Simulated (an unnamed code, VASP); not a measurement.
# InAs in two plane-wave programs

Wanted: the spread between two codes on one cell, functional and k mesh. The cell is taken from a series of runs on this material, whose earlier steps may have relaxed, scaled, displaced or heated it; both programs get it as it stands.

Main program and level: unnamed code; plane waves, with VASP 6.6.1 beside it; PBEsol.

### 1. The structure

Symmetry: I-4m2, No. 119, tetragonal system. Conventional cell: a = 4.369 Å, b = 4.369 Å, c = 5.844 Å, α = 90.00°, β = 90.00°, γ = 90.00°. Nearest to As lie 4 In at 2.63 Å. In has 4 As at 2.63 Å nearest. Farther neighbours are not listed.

Structure file:

```cif
data_structure
_symmetry_space_group_name_H-M 'P 1'
_symmetry_Int_Tables_number 1
_cell_length_a 4.2523
_cell_length_b 4.2523
_cell_length_c 4.3690
_cell_angle_alpha 59.087
_cell_angle_beta 59.087
_cell_angle_gamma 61.825
_cell_volume 55.78
loop_
_atom_site_label
_atom_site_type_symbol
_atom_site_fract_x
_atom_site_fract_y
_atom_site_fract_z
_atom_site_occupancy
As1 As 0.75000 0.75000 0.74998 1
In2 In 0.00000 0.00000 0.99998 1
```

### 2. The unnamed code: zone-centre phonons, PBEsol

The unnamed code runs on its PAW soft_1 files.

Second derivatives magnify differences that forces hide, and they need a tight electronic threshold.

Contents of input.yaml:

```yaml
crystal:
  lattice:
    - [0.0, 3.0893817935, 2.921919109]
    - [3.0893817935, 0.0, 2.921919109]
    - [3.0893817935, 3.0893817935, 0.0]
  atoms:
    - { symbol: As, position: [0.7499960404, 0.7499960404, 0.7499769252] }
    - { symbol: In, position: [3.9596e-06, 3.9596e-06, 2.30748e-05] }
kpoints:
  mp_grid: { grid: [12, 12, 12], shift: [0.5, 0.5, 0.5] }
hamiltonian:
  xc: pbesol
  pseudopotentials: { kind: paw, paw: { folder: soft_1 }, xc_functional: pbe }
scf:
  occupations: { method: gaussian, width: 0.015 }
output:
  eigenvalues: true
phonons:
  method: dfpt
```

Run with:

```sh
> dft run input.yaml --threads 4 --pin off --max-ram 10240MiB --backend cpu --events-out ev --progress --plain --runs-dir out
```

Numbers of over 12 decimals in the logs are rounded to 6 here.

The log of the run:

```text
Engine: dft, aarch64-unknown-linux-gnu
Pseudopotentials: kind: paw
Pseudopotential: As, paw, valence charge 15, recommended cutoff 420 eV (normal), soft_1/As.paw
Pseudopotential: In, paw, valence charge 13, recommended cutoff 420 eV (normal), soft_1/In.paw
Functional definition: PBEsol
  exchange = pbesol_x
  correlation = pbesol_c
Crystal: 2 atoms, lattice volume = 55.775 Å³
Basis set: ecut = 420 eV, 1081 PW (Γ), exchange–correlation on 60×60×60 points (8 copies of the dense FFT grid, shifted against one another)
Bands: 18, of which v1, the nominal top of the filled ones, is band 14 counted from 1 (13 counted from 0)
Symmetry: 2 space group operations
k-points: 864 of 1728 (irreducible under 1 space group operation, time reversal used)
Non-local potential: As, projectors of the file, l = 0: 2, l = 1: 2, l = 2: 3, l = 3: 1
Non-local potential: In, projectors of the file, l = 0: 2, l = 1: 2, l = 2: 2, l = 3: 1
PAW form: soft (Blöchl's): semilocal exchange-correlation on the pseudo side does not see the compensation charge
PAW frozen core: As, regenerated for the run's functional, and the local potential with it (the file was generated under x = pbe(κ = 0.804, μ = 0.219515), c = pbe(β = 0.066725))
PAW frozen core: In, regenerated for the run's functional, and the local potential with it (the file was generated under x = pbe(κ = 0.804, μ = 0.219515), c = pbe(β = 0.066725))
PAW one-centre angular grid: As, 590 points (default); XC on 64 Gauss nodes
PAW one-centre angular grid: In, 590 points (default); XC on 64 Gauss nodes
Initial density: superposition of atomic densities (chi_scale 0.1, normalization cell, long waves kept (reshape's long-wave potential 0.00 eV rms))
Initial wavefunctions: pseudopotential atomic-orbital guess
Functional: x = pbesol(κ = 0.804, μ = 0.123457), c = pbesol(β = 0.046)
SCF iter   1: F=—  HF=-10338.974436 eV  |F-HF|=—  |Δ(HF+E_count)|=         —  Δρ=2.84e-2  dr2=3.60e-1  ethr=3.10e-3  ⟨swp⟩=6.0  Hψ=78177  notcnv=0
preconditioner: auto → none  [insulator: Δε(μ)=0.369 eV  Ē_g=14.633 eV  σ=0.015 eV  W_gap=1.00  n_scr=14 (ndim 8)  ℏωp=21.1 eV  f_vac=0.008  D(μ)=0.00/eV (n_scr^D=0)  ε∞_Penn≈3.1]
SCF iter   2: F=—  HF=-10338.897551 eV  |F-HF|=—  |Δ(HF+E_count)|=   7.69e-2  Δρ=1.30e-2  dr2=6.67e-2  ethr=1.29e-3  ⟨swp⟩=2.0  Hψ=25920  notcnv=0
SCF iter   3: F=—  HF=-10338.886110 eV  |F-HF|=—  |Δ(HF+E_count)|=   1.14e-2  Δρ=1.98e-3  dr2=5.08e-3  ethr=2.38e-4  ⟨swp⟩=3.0  Hψ=26824  notcnv=0
SCF iter   4: F=—  HF=-10338.884300 eV  |F-HF|=—  |Δ(HF+E_count)|=   1.81e-3  Δρ=6.13e-4  dr2=1.03e-4  ethr=1.82e-5  ⟨swp⟩=3.2  Hψ=37204  notcnv=0
SCF iter   5: F=—  HF=-10338.884323 eV  |F-HF|=—  |Δ(HF+E_count)|=   2.28e-5  Δρ=1.92e-4  dr2=7.45e-6  ethr=3.68e-7  ⟨swp⟩=2.8  Hψ=30613  notcnv=0
SCF iter   6: F=—  HF=-10338.884329 eV  |F-HF|=—  |Δ(HF+E_count)|=   6.68e-6  Δρ=1.18e-5  dr2=4.54e-8  ethr=2.66e-8  ⟨swp⟩=2.0  Hψ=18779  notcnv=0
SCF iter   7: F=—  HF=-10338.884330 eV  |F-HF|=—  |Δ(HF+E_count)|=   6.77e-7  Δρ=1.50e-6  dr2=8.16e-10  ethr=1.62e-10  ⟨swp⟩=2.0  Hψ=27648  notcnv=0
SCF iter   8: F=—  HF=-10338.884330 eV  |F-HF|=—  |Δ(HF+E_count)|=   1.21e-9  Δρ=2.31e-7  dr2=3.99e-11  ethr=2.92e-12  ⟨swp⟩=2.0  Hψ=21373  notcnv=0
SCF iter   9: F=—  HF=-10338.884330 eV  |F-HF|=—  |Δ(HF+E_count)|=  3.27e-11  Δρ=1.61e-7  dr2=1.35e-11  ethr=1.00e-12  ⟨swp⟩=6.0  Hψ=70452  notcnv=0
SCF iter  10: F=-10338.884330 eV  HF=-10338.884330 eV  |F-HF|=0.00e0  |Δ(HF+E_count)|=  9.09e-12  Δρ=9.85e-9  dr2=3.64e-14  ethr=1.00e-12  ⟨swp⟩=5.0  Hψ=63308  notcnv=0
SCF 1 converged in 10 iterations: F = -10338.884330 eV  dr2 = 3.64e-14
  greatest PAW one-centre occupation: 0.999 electrons in one spin orbital (limit 2), on the As atom at site 0 (counted from 0), in its partial waves of l = 2
DFPT response loops at Γ: preconditioner auto → none (the input reference at scf.mixing.eps_inf says where Resta's filter doesn't serve); β = 0.50; Broyden in place of MSR1
SCF converged after 10 iterations
Free energy (F): -10338.884330 eV
Harris-Foulkes:  -10338.884330 eV  (|F-HF|=0.00e0)
Internal energy: -10338.884330 eV  (E = F + TS)
E sigma→0 (E₀):  -10338.884330 eV
Fermi energy:    7.623651 eV
--- Per-component energies (eV) ---
  E_band       = -323.369432
  E_kinetic    = 316.897117
  E_local      = -3488.751578  (includes V_loc(G=0)·N_el)
  E_nonlocal   = -63.442758
  E_hartree    = 1733.155971
  E_xc         = -211.518942
  E_vxc        = -163.193103  (∫ρ·V_xc dr)
  E_paw        = -6109.549875  (= ΣΔE_a)
  E_vpaw       = -391.191190  (= ΣTr[D̂ρ^β])
  E_aug_tail   = 0.000144  (compensation charges beyond the density's cutoff)
  E_ewald      = -2516.876743
  E_core_change = 1.202334  (= ΣΔE_core)
  E_smearing   = -0.000000  (= −TS)
  E_closure    = 0.000000  (closes the sum)
  Σ components = -10338.884330   (vs F -10338.884330, Δ=0.00e0)
--- Band table (eV; the first three rows and the last of 864) ---
  k-point 0: bands = [... 10 lower, -4.3904, 6.6561, 7.3084, 7.4564, 7.7909, 11.2264, 11.3683, 11.3700]
  k-point 1: bands = [... 10 lower, -4.2984, 5.7793, 7.2493, 7.2773, 8.3596, 11.3013, 11.4507, 11.6050]
  k-point 2: bands = [... 10 lower, -4.0733, 4.6397, 6.9735, 7.0296, 8.7135, 11.6559, 11.6959, 12.0148]
  k-point 863: bands = [... 10 lower, -2.9507, 1.6811, 6.1411, 6.5549, 8.4115, 11.8445, 12.2884, 14.2237]
--- Phonons (Γ-DFPT): 4 representative perturbations + reference, on 864 of 1728 k-points (Σ response iterations 12) ---
  k mesh reduced under 1 symmetry operation, with k and −k counted as one. Each operation leaves every solved perturbation unchanged. A smaller set is not used because it would not reduce the number of displacements times k-points to solve
  ASR residual: 8.244e-5 → 0.000e0 eV/Å²; symmetrization residual: 2.194e-5 eV/Å²
  ASR residual per site (eV/Å²): 2.37e-5 8.24e-5
  Γ frequencies (cm⁻¹): 0.00 0.00 0.00 208.57 213.19 213.36
  non-analytic LO–TO correction: not included (Born effective charges unavailable; polar crystals: no LO–TO splitting at Γ)
```

Wall time 1.7 min (4 threads of Arm Neoverse V1, shared host); peak memory 2.5 GiB.

The column dr2 measures how far the density is from self-consistency, as an energy; F and HF (Harris–Foulkes) agree once it is small.

(Continued in part 2 of 3.)

[Lines on the potential files, build, host, timing and source positions are cut from VASP's logs without a mark.]

[Logs are printed without paths, hosts, clocks, repeated set-up lines and the standing remarks that a program may print on its own settings, such as how far it seeks lower states.]

[Hosts, paths, dates, database ids (printed as entryN), source tags and the programs' standing remarks are cut or masked in the printed files.]

[VASP runs that did not converge can be left out without a line of their own.]
